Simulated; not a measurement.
# Relaxing Ca2As2O7

Method: DFT PBE, scalar-relativistic, plane waves, PAW. Cutoff 420 eV, Γ-centred k mesh, Gaussian smearing, no spin polarisation in the final step.

A relaxed cell is given with its space group left out.

```
Ca As O
1.0
     3.57552   -4.71401    0.00000
     3.57552    4.71401    0.00000
    -1.01383    0.00000    4.86476
Ca As O
2 2 7
Direct
  0.69268 0.30732 0.50000
  0.30732 0.69268 0.50000
  0.77432 0.77432 0.09233
  0.22568 0.22568 0.90767
  0.91628 0.61703 0.27818
  0.38297 0.08372 0.72182
  0.08372 0.38297 0.72182
  0.61703 0.91628 0.27818
  0.00000 0.00000 0.00000
  0.61844 0.61844 0.78706
  0.38156 0.38156 0.21294
```

The zero of energy is the elements' standard structures at the same level (O₂ as a molecule); no fitted shifts are applied.

Task: What space group does it have?

Result: C2/m (No. 12). Conventional cell: a = 7.151 Å, b = 9.428 Å, c = 4.969 Å, β = 101.8°. Ca has 6 O at 2.34–2.42 Å; As is coordinated by 4 O at 1.69–1.77 Å; O on Wyckoff site j (4 atoms of the primitive cell) has 1 As at 1.69 Å; O on Wyckoff site a (1 atom of the primitive cell) is coordinated by 2 As at 1.77 Å.

Task: What is its formation energy per atom?

Result: -2.068 eV/atom.

Task: Is it a metal?

Result: No, the gap on the 4×4×6 mesh is 3.49 eV.

The final run used a 4×4×6 mesh on its 11-atom cell and 0.02 eV smearing.

Cost: 2 runs of about 2.6 core-minutes in all, on Arm Neoverse V2 (shared hosts).